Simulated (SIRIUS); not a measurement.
## Pr: equation of state with AM05

Crystal: Pr.

```
CELL_PARAMETERS angstrom
-2.09737 2.09737 2.09737
2.09737 -2.09737 2.09737
2.09737 2.09737 -2.09737
ATOMIC_POSITIONS crystal
Pr 0.00000 0.00000 0.00000
```

This isn't the form of Pr at room conditions, which is double hcp.

| Quantity | Value |
| --- | --- |
| Program | SIRIUS 7.12.0 |
| Task | equation of state |
| Functional | AM05 |
| Potentials or basis | all-electron FP-LAPW |
| Cutoff | 168 eV |
| Basis | apw+lo standard |
| k mesh | 9 × 9 × 9 |
| Occupations | fermi-dirac, width 0.05 eV |
| Spin | collinear spin, ferromagnetic start |
| Starting moments | [2.0] μB |
| Muffin tin radii | Pr 2.65 bohr |
| Basis cutoff (gk_cutoff) | 3.51 1/bohr |
| Cutoff of density and potential (pw_cutoff) | 20 1/bohr |
| lmax of the basis | 11 |
| lmax of density and potential | 8 |
| Valence relativity | iora |
| Core states | Pr 1s2s2p3s3p3d4s4p |
| Local orbitals (radial functions) | Pr 17 |
| Smallest sphere radius times basis cutoff | 9.3 |

```json
{
  "Equilibrium volume": "outside the volumes run"
}
```

Energy against volume, from the lowest point:
```
volume (Å³/atom)  energy (meV/atom)
          34.691               0.00
          35.429              22.98
          36.167              46.32
          36.905              70.38
          37.643              95.01
          38.381             120.14
          39.119             145.63
```

All runs of the series together: 13 min on 1 thread of Arm Neoverse V1 (shared host).

Caveat: the minimum lies near or beyond the end of the volumes run; the magnetic or orbital state may not be the lowest. The state reached can hang on the start; a lower one may exist.
